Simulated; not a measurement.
ThSiO4, one structure, two calculations

Cell: a COD entry, its atoms then relaxed with PBE in this cell.

Space group P2_1/c (No. 14); a = 6.5000, b = 6.9740, c = 8.0973 Å, β = 125.95°.

```csv
site,Wyckoff,site symmetry,x,y,z
Th,4e,1,0.8160,0.1542,0.7173
Si,4e,1,0.3105,0.1627,0.6981
O9,4e,1,0.1066,0.3405,0.6111
O13,4e,1,0.3460,0.1066,0.5198
O17,4e,1,0.6044,0.2141,0.8813
O21,4e,1,0.8233,0.4974,0.7506
```

One atom of each set is listed.

First run. Level of theory: DFT, PBE, plane waves and PAW, scalar-relativistic, 420 eV cutoff, Γ-centred 4×3×3 k-points, Fermi–Dirac smearing 0.02 eV.

```
site  V_zz (10²¹ V/m²)     η
  Th              34.1  0.47
  Si             -1.89  0.52
  O9              3.21  0.32
 O13              3.46  0.55
 O17              4.21  0.63
 O21              4.57  0.48
```

Second run. The same atoms and settings, except that the functional is r2SCAN and the cutoff is 500 eV.

Question: Given the first result, estimate the second.

Answer: 

```json
{"site": "Th", "V_zz": "35.1", "η": "0.47", "change of V_zz": "+0.98"}
{"site": "Si", "V_zz": "-1.93", "η": "0.51", "change of V_zz": "-0.04"}
{"site": "O9", "V_zz": "3.21", "η": "0.33", "change of V_zz": "0.00"}
{"site": "O13", "V_zz": "3.45", "η": "0.52", "change of V_zz": "-0.01"}
{"site": "O17", "V_zz": "4.22", "η": "0.58", "change of V_zz": "+0.01"}
{"site": "O21", "V_zz": "4.53", "η": "0.46", "change of V_zz": "-0.04"}
```

The largest change of V_zz is on Th, from 34.1 to 35.1. In per cent, |V_zz| changes by +3 on Th, +2 on Si, -1 to 0 on O (all sites that start above 0.5).

Spin–orbit coupling is left out, which shifts gradients on Th by tens of per cent.
For the second run: The largest force is 0.5 eV/Å, so the atoms aren't at the calculated equilibrium and relaxing them would move these values.

Of two timed runs behind this (inputs of 24 atoms), the shorter needed 1.9 min of wall time and the longer 3.5 min, on one thread of Intel Xeon Platinum 8175M (Skylake/Cascade Lake). Launch command: `dft run input.yaml --threads 1 --pin off --max-ram 3072MiB --backend cpu --events-out ev --progress --plain --runs-dir out`. The hosts were shared with other jobs. The program was a development build.
